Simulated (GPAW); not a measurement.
# NbRu (Pm-3m) in GPAW: further runs

One crystal, NbRu, is run at these levels: RPBE, AM05, WC, revPBE; tasks: Fermi surface.

Program: GPAW 26.7.0. These are calculated values, not measurements. Logs are shortened: lines on timing, memory, paths and dates and some standing lists are left out, and cuts for length are marked. The log counts tension as positive stress, the text compression.

## (1) The structure

Symmetry: Pm-3m, No. 221, cubic system. Conventional cell: a = 3.184 Å, b = 3.184 Å, c = 3.184 Å, α = 90.00°, β = 90.00°, γ = 90.00°. Around Ru (site symmetry m-3m) lie 8 Nb at 2.76 Å. Nb (site symmetry m-3m) is surrounded by 8 Ru at 2.76 Å.

## (2) Fermi surface, RPBE

File run.py:

```python
import json
import numpy as np
from ase.dft.bandgap import bandgap
from ase.io import read, write
from ase.units import GPa
from gpaw import GPAW, PW

atoms = read('NbRu.xyz')

calc = GPAW(mode=PW(510),
            xc='RPBE',
            kpts={'size': (8, 8, 8), 'gamma': True},
            occupations={'name': 'fermi-dirac', 'width': 0.05},
            nbands=28,
            convergence={'density': 1e-05, 'energy': 1e-05},
            maxiter=150,
            txt='gpaw.txt')
atoms.calc = calc
energy = atoms.get_potential_energy()
forces = atoms.get_forces()
stress = atoms.get_stress()
calc.write('gs.gpw')
write('result.traj', atoms)
print(f'Energy: {energy:.6f} eV')
print('Forces (eV/A):')
print(forces.round(4))
print('Stress (GPa):', (stress / GPa).round(3))
print('Fermi level:', round(calc.get_fermi_level(), 4), 'eV')
print(f'Gap: {bandgap(calc)[0]:.4f} eV, direct: {bandgap(calc, direct=True)[0]:.4f} eV')

size = (12, 12, 12)
dense = calc.fixed_density(kpts={'size': size, 'gamma': True}, update_fermi_level=True,
                           convergence={'bands': 'CBM+2.0', 'eigenstates': 1e-7}, txt='dense.txt')
ef = dense.get_fermi_level()
index = np.round(dense.get_bz_k_points() * size).astype(int) % size
recip = 2 * np.pi * atoms.cell.reciprocal()
sheets = []
for s, e_kn in enumerate(dense.eigenvalues()):
    for n in range(e_kn.shape[1] - 2):
        if e_kn[:, n].min() < ef < e_kn[:, n].max():
            e = np.empty(size)
            e[tuple(index.T)] = e_kn[dense.get_bz_to_ibz_map(), n] - ef
            de = np.array([(np.roll(e, -1, c) - np.roll(e, 1, c)) * size[c] / 2 for c in range(3)])
            v = np.linalg.norm(np.einsum('vc,cxyz->vxyz', np.linalg.inv(recip), de), axis=0)
            w = np.exp(-(e / 0.1)**2) / (0.1 * np.pi**0.5)
            sheets.append({'spin': s, 'band': n, 'filled': (e < 0).mean(), 'dos': w.mean(), 'bottom': e.min(), 'top': e.max(),
                           'velocity': (w * v).sum() / w.sum() * 1.519267e5, 'slice': e[:, :, 0].round(3).tolist()})
            print(f'spin {s} band {n}: filled share {sheets[-1]["filled"]:.3f}, from {e.min():.3f} to {e.max():.3f} eV,',
                  f'{w.mean():.3f} states/eV, mean velocity {sheets[-1]["velocity"]:.3e} m/s')
print('Fermi level on the dense mesh:', round(ef, 4), 'eV,', len(sheets), 'sheets')
json.dump({'ef': ef, 'sheets': sheets}, open('fermi.json', 'w'))
```

File NbRu.xyz:

```xyz
2
Lattice="3.1840000000 0.0000000000 0.0000000000 0.0000000000 3.1840000000 0.0000000000 0.0000000000 0.0000000000 3.1840000000" Properties=species:S:1:pos:R:3 pbc="T T T"
Ru     1.5920000000      1.5920000000      1.5920000000
Nb     0.0000000000      0.0000000000      0.0000000000
```

Potentials or basis: the program's PAW data sets (release 1.2.1) made for this functional, pw.

Run with:

```sh
$ OMP_NUM_THREADS=1 python run.py
```

gpaw.txt:

```text
__  _  _
 | _ |_)|_||  |
 |__||  | ||/\| - 26.7.0

Input parameters:
  mode=PW(ecut=510.0),
  convergence={'density': 1e-05, 'energy': 1e-05},
  kpts=MonkhorstPack(size=(8, 8, 8), gamma=True),
  maxiter=150,
  nbands=28,
  occupations=Occupations(name='fermi-dirac', width=0.05),
  xc=XC(name='RPBE')

Diagonalizing LCAO Hamiltonian
Converting LCAO to pw mode
   .-------.
  /|       |
 * |       |
 | |  Ru   |
 | .-------.
 |/       /
 Nb------*

Atoms  # Å, Bohr magnetons
|   | symbol |        x |        y |        z |    initial magnetic moments |
|---|--------|----------|----------|----------|-----------------------------|
| 0 |     Ru | 1.592000 | 1.592000 | 1.592000 | ( 0.0000,  0.0000,  0.0000) |
| 1 |     Nb | 0.000000 | 0.000000 | 0.000000 | ( 0.0000,  0.0000,  0.0000) |

Unit cell  # Å
| periodic |        x |        y |        z |  lengths |    angles |
|----------|----------|----------|----------|----------|-----------|
|      yes | 3.184000 | 0.000000 | 0.000000 | 3.184000 | 90.000000 |
|      yes | 0.000000 | 3.184000 | 0.000000 | 3.184000 | 90.000000 |
|      yes | 0.000000 | 0.000000 | 3.184000 | 3.184000 | 90.000000 |

Number of symmetries: 48
Symmetry operations  # r_c * U_cc + t_c -> r_c
|    | kind |            matrix            |
|----|------|------------------------------|
|  0 |  E   |  1, 0, 0,  0, 1, 0,  0, 0, 1 |
|  1 |  σ   |  1, 0, 0,  0, 1, 0,  0, 0,-1 |
|  2 |  σ   |  1, 0, 0,  0, 0, 1,  0, 1, 0 |
|  3 |  C4  |  1, 0, 0,  0, 0, 1,  0,-1, 0 |
|  4 |  C4  |  1, 0, 0,  0, 0,-1,  0, 1, 0 |
|  5 |  σ   |  1, 0, 0,  0, 0,-1,  0,-1, 0 |
|  6 |  σ   |  1, 0, 0,  0,-1, 0,  0, 0, 1 |
|  7 |  C2  |  1, 0, 0,  0,-1, 0,  0, 0,-1 |
|  8 |  σ   |  0, 1, 0,  1, 0, 0,  0, 0, 1 |
|  9 |  C2  |  0, 1, 0,  1, 0, 0,  0, 0,-1 |
| 10 |  C3  |  0, 1, 0,  0, 0, 1,  1, 0, 0 |
| 11 |  S6  |  0, 1, 0,  0, 0, 1, -1, 0, 0 |
| 12 |  S6  |  0, 1, 0,  0, 0,-1,  1, 0, 0 |
| 13 |  C3  |  0, 1, 0,  0, 0,-1, -1, 0, 0 |
| 14 |  C4  |  0, 1, 0, -1, 0, 0,  0, 0, 1 |
| 15 |  S4  |  0, 1, 0, -1, 0, 0,  0, 0,-1 |
| 16 |  C3  |  0, 0, 1,  1, 0, 0,  0, 1, 0 |
| 17 |  S6  |  0, 0, 1,  1, 0, 0,  0,-1, 0 |
| 18 |  σ   |  0, 0, 1,  0, 1, 0,  1, 0, 0 |
| 19 |  C4  |  0, 0, 1,  0, 1, 0, -1, 0, 0 |
| 20 |  C2  |  0, 0, 1,  0,-1, 0,  1, 0, 0 |
| 21 |  S4  |  0, 0, 1,  0,-1, 0, -1, 0, 0 |
| 22 |  S6  |  0, 0, 1, -1, 0, 0,  0, 1, 0 |
| 23 |  C3  |  0, 0, 1, -1, 0, 0,  0,-1, 0 |
| 24 |  S6  |  0, 0,-1,  1, 0, 0,  0, 1, 0 |
| 25 |  C3  |  0, 0,-1,  1, 0, 0,  0,-1, 0 |
| 26 |  C4  |  0, 0,-1,  0, 1, 0,  1, 0, 0 |
| 27 |  σ   |  0, 0,-1,  0, 1, 0, -1, 0, 0 |
| 28 |  S4  |  0, 0,-1,  0,-1, 0,  1, 0, 0 |
| 29 |  C2  |  0, 0,-1,  0,-1, 0, -1, 0, 0 |
| 30 |  C3  |  0, 0,-1, -1, 0, 0,  0, 1, 0 |
| 31 |  S6  |  0, 0,-1, -1, 0, 0,  0,-1, 0 |
| 32 |  C4  |  0,-1, 0,  1, 0, 0,  0, 0, 1 |
| 33 |  S4  |  0,-1, 0,  1, 0, 0,  0, 0,-1 |
| 34 |  S6  |  0,-1, 0,  0, 0, 1,  1, 0, 0 |
| 35 |  C3  |  0,-1, 0,  0, 0, 1, -1, 0, 0 |
| 36 |  C3  |  0,-1, 0,  0, 0,-1,  1, 0, 0 |
| 37 |  S6  |  0,-1, 0,  0, 0,-1, -1, 0, 0 |
| 38 |  σ   |  0,-1, 0, -1, 0, 0,  0, 0, 1 |
| 39 |  C2  |  0,-1, 0, -1, 0, 0,  0, 0,-1 |
| 40 |  σ   | -1, 0, 0,  0, 1, 0,  0, 0, 1 |
| 41 |  C2  | -1, 0, 0,  0, 1, 0,  0, 0,-1 |
| 42 |  C2  | -1, 0, 0,  0, 0, 1,  0, 1, 0 |
| 43 |  S4  | -1, 0, 0,  0, 0, 1,  0,-1, 0 |
| 44 |  S4  | -1, 0, 0,  0, 0,-1,  0, 1, 0 |
| 45 |  C2  | -1, 0, 0,  0, 0,-1,  0,-1, 0 |
| 46 |  C2  | -1, 0, 0,  0,-1, 0,  0, 0, 1 |
| 47 |  i   | -1, 0, 0,  0,-1, 0,  0, 0,-1 |

BZ-sampling:
  Number of BZ points: 512
  Number of IBZ points: 35

  Monkhorst-Pack size: [8, 8, 8]
  Monkhorst-Pack shift: [0.0625, 0.0625, 0.0625]

K-points  # in reciprocal-cell coordinates
|     |                                coordinates |     weight |
|-----|--------------------------------------------|------------|
|   0 | (  0.00000000,   0.00000000,   0.00000000) | 0.00195312 |
|   1 | (  0.12500000,   0.00000000,   0.00000000) | 0.01171875 |
|   2 | (  0.12500000,   0.12500000,   0.00000000) | 0.02343750 |
|   3 | (  0.12500000,   0.12500000,   0.12500000) | 0.01562500 |
|   4 | (  0.25000000,   0.00000000,   0.00000000) | 0.01171875 |
|   5 | (  0.25000000,   0.12500000,   0.00000000) | 0.04687500 |
|   6 | (  0.25000000,   0.12500000,   0.12500000) | 0.04687500 |
|   7 | (  0.25000000,   0.25000000,   0.00000000) | 0.02343750 |
|   8 | (  0.25000000,   0.25000000,   0.12500000) | 0.04687500 |
|   9 | (  0.25000000,   0.25000000,   0.25000000) | 0.01562500 |
| ... |                                            |            |
|  34 | (  0.50000000,   0.50000000,   0.50000000) | 0.00195312 |

Plane wave coefficients: 860
Cutoff: 510.0 eV

Spin-components: 1 (collinear spins)
Bands:           28
Projectors:      12
Spin-degeneracy: 2
Datatype:        complex128

Parallelization:
  kpt:    1
  domain: 1
  band:   1

Density:
  Valence electrons: 29.0
  Components: 1
  Grid points: [18 18 18]
  Charge: 0.0  # |e|

Potential:
  Grid points: [18 18 18]

species:
  Ru:
    name:    Ruthenium
    Z:       44.0
    valence: 16
    core:    28
    charge:  0.0  # [|e|]
    compensation charges:
      type: gauss
      rc: 0.39  # [Å]
      lmax: 2
    cutoffs:
      filter: 2.16  # [Å]
      core: 1.30  # [Å]
    projectors
    | kind |    occ | energy [eV] | rcut [Å] |
    |------|--------|-------------|----------|
    |   4s |  2.000 |     -76.255 |    1.281 |
    |   5s |  1.000 |      -4.126 |    1.281 |
    |   4p |  6.000 |     -46.371 |    1.286 |
    |   5p |  0.000 |      -0.913 |    1.286 |
    |   4d |  7.000 |      -5.146 |    1.254 |
    |    d |        |      22.066 |    1.254 |

    Using partial waves for Ru as LCAO basis

  Nb:
    name:    Niobium
    Z:       41.0
    valence: 13
    core:    28
    charge:  0.0  # [|e|]
    compensation charges:
      type: gauss
      rc: 0.40  # [Å]
      lmax: 2
    cutoffs:
      filter: 2.35  # [Å]
      core: 1.51  # [Å]
    projectors
    | kind |    occ | energy [eV] | rcut [Å] |
    |------|--------|-------------|----------|
    |   4s |  2.000 |     -58.319 |    1.323 |
    |   5s |  1.000 |      -3.888 |    1.323 |
    |   4p |  6.000 |     -34.497 |    1.323 |
    |   5p |  0.000 |      -1.100 |    1.323 |
    |   4d |  4.000 |      -2.990 |    1.244 |
    |    d |        |      24.222 |    1.244 |

    Using partial waves for Nb as LCAO basis

Reference energy: -227166.623889  # eV

eigensolver:
  PPCG
  Converge bands: occupied
  niter=2

density mixing:
  MSR1-Mixer
  Pratt-step length: 0.05
  Maximum mixing coefficient: 0.75
  Old densities: 10
  SVD Regularization: 0.005
  Good broyden scale: 1.0
  Trust region scale: 1.0
  Backstep threshold: 4.0
  History deletion threshold: 6.0
  Fourier metric: weight=20.0, sigma=0.015

occupation numbers:
  Fermi-Dirac:
    width: 0.0500  # eV

poisson solver:
  ecut: 4080.0  # eV

xc functional:
  name: RPBE with 2 nearest neighbor stencil

convergence criteria:
- Maximum integral of absolute [dens]ity change: 1e-05 electrons / valence electron
- Maximum [total energy] change in last 3 cyles: 1e-05 eV / valence electron
- Maximum integral of absolute [eigenst]ate change: 4e-08 eV^2 / valence electron
maximum number of iterations: 150

SCF iterations
|iter     | |      energy | eigst |  dens |
|---------|-|-------------|-------|-------|
|iter:   1| |  -20.399091 | +0.07 |       |
|iter:   2| |  -20.140624 | -2.60 | -1.04 |
|iter:   3| |  -18.968570 | -1.47 | -1.07 |
|iter:   4| |  -19.077270 | -2.85 | -1.86 |
|iter:   5| |  -18.962164 | -3.18 | -1.49 |
|iter:   6| |  -18.963594 | -3.74 | -2.12 |
|iter:   7| |  -18.963610 | -5.92 | -3.34 |
|iter:   8| |  -18.963615c| -6.52 | -3.71 |
|iter:   9| |  -18.963616c| -7.94c| -4.86 |
|iter:  10| |  -18.963616c| -8.35c| -5.46c|

Converged in 10 steps
Energy contributions relative to reference atoms: (reference = -227166.623889)

Energy contributions:
  Kinetic:          -4.942261
  Coulomb:          -4.213839
  Zero:             -0.241354
  External:          0.000000
  Xc:               -9.550050
  Entropy:          -0.032226
  Spinorbit:         0.000000
  ----------------------------
  Free energy:     -18.979729
  Extrapolated:    -18.963616

dipole moment: (-11.662538, -11.662538, -11.662538)  # |e|*Ang

Fermi level: 12.752
Eigenvalues  # (at kpt = [0.000, 0.000, 0.000])
| band index |      eig [eV] | occ [0-2] |
|------------|---------------|-----------|
|          0 |       -60.316 |     2.000 |
|        ... |               |           |
|          6 |       -18.827 |     2.000 |
|          7 |       -18.827 |     2.000 |
|          8 |         5.276 |     2.000 |
|          9 |         7.158 |     2.000 |
|         10 |         7.158 |     2.000 |
|         11 |        10.509 |     2.000 |
[... 8 lines left out ...]
|         20 |        21.135 |     0.000 |
|         21 |        21.135 |     0.000 |
|        ... |               |           |
|         27 |        31.608 |     0.000 |

No gap
No difference between direct/indirect transitions

Forces  # eV/Ang
|        x |        y |        z |
|----------|----------|----------|
| -0.00000 | -0.00000 | -0.00000 |  # Ru   0
|  0.00000 |  0.00000 |  0.00000 |  # Nb   1

Stress tensor  # eV/Ang^3
|         x |         y |         z |
|-----------|-----------|-----------|
| -0.003649 |  0.000000 |  0.000000 |
|  0.000000 | -0.003649 |  0.000000 |
|  0.000000 |  0.000000 | -0.003649 |

# Writing to gs.gpw (mode='')
```

It took 32 s on 1 thread of Arm Neoverse V2, shared host; peak memory 0.22 GiB.

What came out:

* Free energy: -18.9797 eV
* Pressure: 0.6 GPa
* Band gap on the k mesh: none (metal or under the smearing width)

Caveat: the cutoff is short for stress and forces, so pressures can be off by a GPa or more.

## (3) Fermi surface, AM05

Changes to run.py since step 2:

```diff
@@ -5,3 +5,5 @@
 from ase.units import GPa
-from gpaw import GPAW, PW
+from gpaw import GPAW, PW, setup_paths
+
+setup_paths.insert(0, '.')
 
@@ -10,3 +12,3 @@
 calc = GPAW(mode=PW(510),
-            xc='RPBE',
+            xc='AM05',
             kpts={'size': (8, 8, 8), 'gamma': True},
```

NbRu.xyz is that of step 2.

Potentials or basis: PAW data sets generated in the run's folder for this functional, pw.

Run with:

```sh
$ gpaw-setup -f AM05 Nb Ru
$ OMP_NUM_THREADS=1 python run.py
```

gpaw.txt:

```text
__  _  _
 | _ |_)|_||  |
 |__||  | ||/\| - 26.7.0

Input parameters:
  mode=PW(ecut=510.0),
  convergence={'density': 1e-05, 'energy': 1e-05},
  kpts=MonkhorstPack(size=(8, 8, 8), gamma=True),
  maxiter=150,
  nbands=28,
  occupations=Occupations(name='fermi-dirac', width=0.05),
  xc=XC(name='AM05')

Diagonalizing LCAO Hamiltonian
Converting LCAO to pw mode
   .-------.
  /|       |
 * |       |
 | |  Ru   |
 | .-------.
 |/       /
 Nb------*

Atoms  # Å, Bohr magnetons
|   | symbol |        x |        y |        z |    initial magnetic moments |
|---|--------|----------|----------|----------|-----------------------------|
| 0 |     Ru | 1.592000 | 1.592000 | 1.592000 | ( 0.0000,  0.0000,  0.0000) |
| 1 |     Nb | 0.000000 | 0.000000 | 0.000000 | ( 0.0000,  0.0000,  0.0000) |

Unit cell  # Å
| periodic |        x |        y |        z |  lengths |    angles |
|----------|----------|----------|----------|----------|-----------|
[... 203 lines left out ...]

Converged in 11 steps
Energy contributions relative to reference atoms: (reference = -226929.656257)

Energy contributions:
  Kinetic:         -10.277287
  Coulomb:           0.541696
  Zero:             -0.256695
  External:          0.000000
  Xc:              -11.160694
  Entropy:          -0.031822
  Spinorbit:         0.000000
  ----------------------------
  Free energy:     -21.184803
  Extrapolated:    -21.168892

dipole moment: (-11.687779, -11.687779, -11.687779)  # |e|*Ang

Fermi level: 12.528
Eigenvalues  # (at kpt = [0.000, 0.000, 0.000])
| band index |      eig [eV] | occ [0-2] |
|------------|---------------|-----------|
|          0 |       -60.393 |     2.000 |
|        ... |               |           |
|          6 |       -18.925 |     2.000 |
|          7 |       -18.925 |     2.000 |
|          8 |         4.983 |     2.000 |
|          9 |         6.911 |     2.000 |
|         10 |         6.911 |     2.000 |
|         11 |        10.306 |     2.000 |
[... 8 lines left out ...]
|         20 |        20.843 |     0.000 |
|         21 |        20.843 |     0.000 |
|        ... |               |           |
|         27 |        31.417 |     0.000 |

No gap
No difference between direct/indirect transitions

Forces  # eV/Ang
|       x |       y |        z |
|---------|---------|----------|
| 0.00000 | 0.00000 | -0.00000 |  # Ru   0
| 0.00000 | 0.00000 |  0.00000 |  # Nb   1

Stress tensor  # eV/Ang^3
|        x |        y |        z |
|----------|----------|----------|
| 0.072107 | 0.000000 | 0.000000 |
| 0.000000 | 0.072107 | 0.000000 |
| 0.000000 | 0.000000 | 0.072107 |

# Writing to gs.gpw (mode='')
```

dense.txt:

```text
Diagonalizing LCAO Hamiltonian
Converting LCAO to pw mode
convergence criteria:
- Maximum integral of absolute [eigenst]ate change: 1e-07 eV^2 / valence electron
maximum number of iterations: 150

SCF iterations
|iter     | |      energy | eigst |  dens |
|---------|-|-------------|-------|-------|
|iter:   1| |             | -0.16 |       |
|iter:   2| |             | -2.76 |       |
|iter:   3| |             | -5.16 |       |
|iter:   4| |             | -7.22c|       |
SCF steps: 4
  __  _  _
 | _ |_)|_||  |
 |__||  | ||/\| - 26.7.0

Input parameters:
  mode=PW(ecut=510.0),
  convergence={'bands': 'CBM+2.0', 'eigenstates': 1e-07},
  gpts=array([18, 18, 18]),
  kpts=MonkhorstPack(size=(12, 12, 12), gamma=True),
  maxiter=150,
  nbands=28,
  occupations=Occupations(name='fermi-dirac', width=0.05),
  xc=XC(name='AM05')
```

Wall time 38 s (1 thread of Arm Neoverse V2, shared host); peak memory 0.22 GiB.

Results:

```
Free energy            : -21.1848 eV
Pressure               : -11.6 GPa
Band gap on the k mesh : none (metal or under the smearing width)
```

Levels at points of the mesh, in eV from the Fermi level:
```tsv
k point	band 10	band 11	band 12	band 13	band 14	band 15	band 16	band 17	band 18	band 19
(0.00, 0.00, 0.00)	-5.62	-5.62	-2.22	-2.22	-2.22	0.81	0.81	3.37	3.37	3.37
(0.50, 0.00, 0.00)	-4.08	-3.69	-2.32	-2.14	-2.14	-1.23	-0.24	-0.24	0.97	1.70
(0.50, 0.50, 0.00)	-5.46	-3.85	-3.85	-0.27	0.08	1.00	1.00	1.32	3.19	3.74
(0.50, 0.50, 0.50)	-3.39	-3.39	-2.84	-2.84	-2.84	-0.19	-0.19	3.33	3.33	7.05
```

Caveat: the cutoff is short for stress and forces, so pressures can be off by a GPa or more.

(Part 1 of 2 ends here.)
